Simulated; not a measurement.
Here is a calculation.

input.yaml

```yaml
crystal:
  lattice:
    - [2.1609687617, 1.2476358963, 10.5855712543]
    - [-2.1609687617, 1.2476358963, 10.5855712543]
    - [0.0, -2.4952717926, 10.5855712543]
  atoms:
    - { symbol: Bi, position: [0.39172124, 0.39172124, 0.39172124] }
    - { symbol: Bi, position: [0.60827876, 0.60827876, 0.60827876] }
    - { symbol: Te, position: [0.78040487, 0.78040487, 0.78040487] }
    - { symbol: Te, position: [0.21959513, 0.21959513, 0.21959513] }
    - { symbol: Se, position: [0.0, 0.0, 0.0] }
hamiltonian:
  xc: revpbe
  pseudopotentials: { kind: paw }
  dispersion: d4
kpoints:
  mp_grid: { grid: [7, 7, 7] }
scf:
  occupations: { method: fermi_dirac, width: 0.05 }
output:
  forces: true
  stress: true
  write_density: true
  write_potential: true
  elf: true
  volumetric_format: npy
relax:
  f_tol: 0.01
  max_steps: 40
  cell: { stress_tol: 0.05 }
```

Potentials or basis: built-in PAW.

The run is started by

```sh
$ dft run input.yaml --threads 2 --pin off --max-ram 5632MiB --backend cpu --events-out ev --progress --plain --runs-dir out
```

Problem. Estimate the band gap on the k mesh.

Solution. 0.09 eV, direct.

Problem. What does it give for the space group after relaxing (to 0.05 Å)?

Solution. R-3m (No. 166).

Problem. Estimate the relaxed cell.

Solution. a = 10.178 Å, b = 10.178 Å, c = 10.178 Å, α = 24.30°, β = 24.30°, γ = 24.30°.

Problem. Estimate the relaxed volume.

Solution. 31.38 Å³/atom.

The path:
```tsv
step	energy change (eV)	largest force (eV/Å)	volume (Å³)
1	0.0000	0.1457	171.24
2	-0.0916	0.2142	157.95
3	-0.1144	0.0421	155.29
4	-0.1215	0.0593	157.27
5	-0.1222	0.0181	156.87
6	-0.1223	0.0004	156.88
7	-0.1202	0.0005	156.88
```

Caveat: odd divisions of the mesh miss points on the zone boundary, where band edges often lie, so the gap on the mesh can be too wide; the plane-wave basis is chosen anew once the cell has moved, so the energies of steps on either side of that aren't comparable; spin-orbit coupling is left out, which as a rule narrows the gap of such compounds by several tenths of an eV; the PAW data sets come from PBE, with cores solved anew for the run's functional, which leaves a small shift of forces and pressure. A k mesh can miss the band edges.

Run time: the revPBE+D4 cell relaxation behind this (5 atoms in its input) took 2.4 min (wall time) on 2 threads of Intel Xeon at 2.5 GHz (Skylake/Cascade Lake), with a peak memory of 0.69 GiB. The host was shared with other jobs. The program was a development build.
